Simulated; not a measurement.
**A point defect in AlN**

Method: DFT PBE, scalar-relativistic, plane waves, PAW. (420 eV cutoff, 2×2×2 k-mesh, shifted by half a step, Gaussian smearing of 0.01 eV, collinear spin in charge -1 alone)

Host crystal, relaxed:

```yaml
crystal:
  lattice:
    - [0.00000, 2.20159, 2.20159]
    - [2.20159, 0.00000, 2.20159]
    - [2.20159, 2.20159, 0.00000]
  atoms:
    - { symbol: Al, position: [0.00000, 0.00000, 0.00000] }
    - { symbol: N, position: [0.75000, 0.75000, 0.75000] }
```

Supercell of 32 atoms, rows in host cell vectors: -1 3 -1; 3 -1 -1; -1 -1 -1. Atoms relax at the host's cell from a start displaced at random by 0.06 Å near the defect, so other minima may exist. The cell is small, so energies carry finite-size errors of tenths of an eV. The host's Kohn–Sham gap is 3.31 eV. Atoms are taken from and returned to the elements' standard states. Charged cells are corrected for image charges with the computed static dielectric tensor (mean 8.7) and aligned with the host's potential at far atoms (alignment terms reach 1.02 eV; the program doubts the alignment in some charges, where it is up to 1.02 eV). No band-filling term is added, and the Fermi level counts from the host's valence band top.

Starting moments were lost in some runs.

The defect is an interstitial at (0.250, 0.250, 0.250) of the host cell.

| charge | E_f at the valence band top (eV) | over the neutral state (eV) | moment (μB) | largest move (Å) | atoms near the site |
| --- | --- | --- | --- | --- | --- |
| 0 | 1.73 | 0.00 | 0.00 | 1.43 | 1 N at 1.47 Å, 1 Al at 1.72 Å, 1 Al at 1.91 Å |
| -1 | 5.78 | 4.04 | 0.50 | 1.36 | 1 N at 1.48 Å, 1 Al at 1.74 Å, 1 Al at 1.89 Å |
| -2 | 10.20 | 8.47 | 0.00 | 1.97 | 1 N at 1.49 Å, 1 Al at 1.79 Å, 1 Al at 1.93 Å |

Among the charges computed the stable one is 0 at the valence band top and stays so across the gap. In charge -1, -2 the extra carrier would gain by moving to a band edge of the host, so it isn't bound in the gap. In charge -1 the cell has partly filled bands: a level of the defect may be part filled, the carrier may sit in the host's bands, or levels may cross between the k points, so transitions that involve it are doubtful. Other sites of the defect weren't tried. Fractional moments come from partly filled bands of the small cell.

Q: Which element is it? Judge by the nearest distance in charge 0 and covalent radii.
A. O
B. Br
C. Li
D. P
E. Y

A: A. The nearest neighbour is N at 1.47 Å, and the summed covalent radii with N are 1.91 Å for Br, 1.99 Å for Li, 1.37 Å for O, 1.78 Å for P, 2.61 Å for Y, so O fits best. Bonds can miss such sums by a tenth of an ångström or more.

This zinc-blende form isn't the usual stable structure of the compound.

Time and hardware: 7 of the runs behind this needed 1.1 to 82 s of wall time each (median 39 s), on 1 to 4 threads of AMD EPYC 9R45 (Zen 5) or virtual AMD Turin (Zen 5), where recorded. For example: PBE single point (32 atoms), 1.1 s on 4 threads; PBE relaxation (3 runs, 33 atoms), 42 to 82 s each on 4 threads. Launch command of the longest: `dft run input.yaml --threads 4 --pin off --max-ram 10240MiB --backend cpu --events-out ev --progress --plain --runs-dir out`. The times give a sense of scale, and aren't a controlled comparison. Some machines were shared with other jobs. The program was a development build.
